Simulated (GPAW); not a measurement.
Write an ASE script for GPAW 26.7.0 that does the following.

| Item | Value |
| --- | --- |
| Task | relaxation of cell and atoms |
| Functional | PBEsol |
| Potentials or basis | PAW data sets generated in the run's folder for this functional |
| Cutoff | 600 eV |
| Basis | pw |
| k mesh | 10 × 10 × 10 |
| Occupations | fermi-dirac, width 0.05 eV |
| Spin | no spin polarisation |
| Target pressure | 10 GPa |
| Maxiter | 150 |
| Optimizer | BFGS |
| Fmax | 0.02 eV/Å |
| Max steps | 60 |
| Target pressure | 10 GPa |
| Convergence | density=1e-05 forces=0.0001 |

Crystal: Hf.

```
Hf
1.0
    -1.80500    1.80500    1.80500
     1.80500   -1.80500    1.80500
     1.80500    1.80500   -1.80500
Hf
1
Cartesian
  0.0000 0.0000 0.0000
```

This isn't the form of Hf at room conditions, which is hcp.

One way to write it, as run:

run.py

```python
from ase import Atoms
from ase.filters import FrechetCellFilter
from ase.io import write
from ase.optimize import BFGS
from ase.units import GPa
from gpaw import GPAW, PW, setup_paths

setup_paths.insert(0, '.')

atoms = Atoms(['Hf'],
              cell=[[-1.805, 1.805, 1.805],
                    [1.805, -1.805, 1.805],
                    [1.805, 1.805, -1.805]],
              scaled_positions=[[0.0, 0.0, 0.0]],
              pbc=True)

calc = GPAW(mode=PW(600),
            xc='PBEsol',
            kpts={'size': (10, 10, 10), 'gamma': True},
            occupations={'name': 'fermi-dirac', 'width': 0.05},
            nbands=14,
            convergence={'density': 1e-05, 'forces': 0.0001},
            maxiter=150,
            txt='gpaw.txt')
atoms.calc = calc
opt = BFGS(FrechetCellFilter(atoms, scalar_pressure=10 * GPa), trajectory='relax.traj', logfile='-')
done = opt.run(fmax=0.02, steps=60)
calc.write('gs.gpw')
write('result.traj', atoms)
print('Converged:', done)
print('Cell:', atoms.cell.cellpar().round(4))
print('Volume:', round(atoms.get_volume(), 4))
print(atoms.get_scaled_positions().round(5))
```

Potentials or basis: PAW data sets generated in the run's folder for this functional, pw.

Run with:

```sh
$ gpaw-setup -f PBEsol Hf
$ OMP_NUM_THREADS=1 python run.py
```

It gave:

* Relaxed volume: 19.74 Å³/atom
* Relaxed cell: a = 2.949 Å, b = 2.949 Å, c = 2.949 Å, α = 109.47°, β = 109.47°, γ = 109.47°
* Space group after relaxing (to 0.05 Å): Im-3m (No. 229)
* Energy change on relaxing (the enthalpy is what falls): -10.6 meV/atom
* Ionic steps: 4
* Pressure after relaxing: 10.0 GPa
* Band gap on the k mesh: none (metal or under the smearing width)

Caveat: the real-space grid changes only in steps as the cell moves; the volume moved by over 15 % at a fixed basis, so the end points are rough.

Wall time 42 s on 1 thread of Arm Neoverse V1, with other jobs on the host, peak memory 0.16 GiB.
